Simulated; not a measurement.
The system is Hf.

```
Hf
1.0
    -1.80500    1.80500    1.80500
     1.80500   -1.80500    1.80500
     1.80500    1.80500   -1.80500
Hf
1
Direct
  0.00000 0.00000 0.00000
```

This isn't the form of Hf at room conditions, which is hcp.

```yaml
Program: an electronic-structure code
Task: relaxation of cell and atoms
Functional: RPBE
Dispersion: D3(BJ)
Potentials_or_basis: built-in PAW
Cutoff: "420 eV (not typed: the program's choice for these potentials)"
k_mesh: 10 × 10 × 10
Occupations: fermi-dirac, width 0.05 eV
Spin: no spin polarisation
```

At the start: volume 23.52 Å³/atom.

How do energy, volume and symmetry change on relaxing?

It ends after 6 steps and the volume is 17.34 Å³/atom (-26.3 %); space group Im-3m (No. 229, to 0.05 Å).

The path:
| step | energy change (eV) | largest force (eV/Å) | volume (Å³) |
| --- | --- | --- | --- |
| 1 | 0.0000 | 0.0000 | 23.52 |
| 2 | -0.4869 | 0.0000 | 20.25 |
| 3 | -0.6677 | 0.0000 | 17.29 |
| 4 | -0.6678 | 0.0000 | 17.35 |
| 5 | -0.6678 | 0.0000 | 17.34 |
| 6 | -0.6664 | 0.0000 | 17.34 |

Final structure:
```
Hf
1.0
    -1.63040    1.63040    1.63040
     1.63040   -1.63040    1.63040
     1.63040    1.63040   -1.63040
Hf
1
Direct
  0.00000 0.00000 0.00000
```

Caveat: the volume moved by over 15 %; the plane-wave basis is chosen anew once the cell has moved, so the energies of steps on either side of that aren't comparable; the volume moved by -26 % from the deposited cell, more than functionals usually miss; pairwise dispersion overbinds metals, which lowers pressure and volume; the PAW data sets come from PBE, with cores solved anew for the run's functional, which leaves a small shift of forces and pressure.

The RPBE+D3(BJ) cell relaxation behind this took 4.9 s of wall time on 2 threads of Arm Neoverse V1, with a peak memory of 0.3 GiB. The command was `dft run input.yaml --threads 2 --pin off --max-ram 5632MiB --backend cpu --events-out ev --progress --plain --runs-dir out`. The host was shared, so the time is rough. The program was a development build.
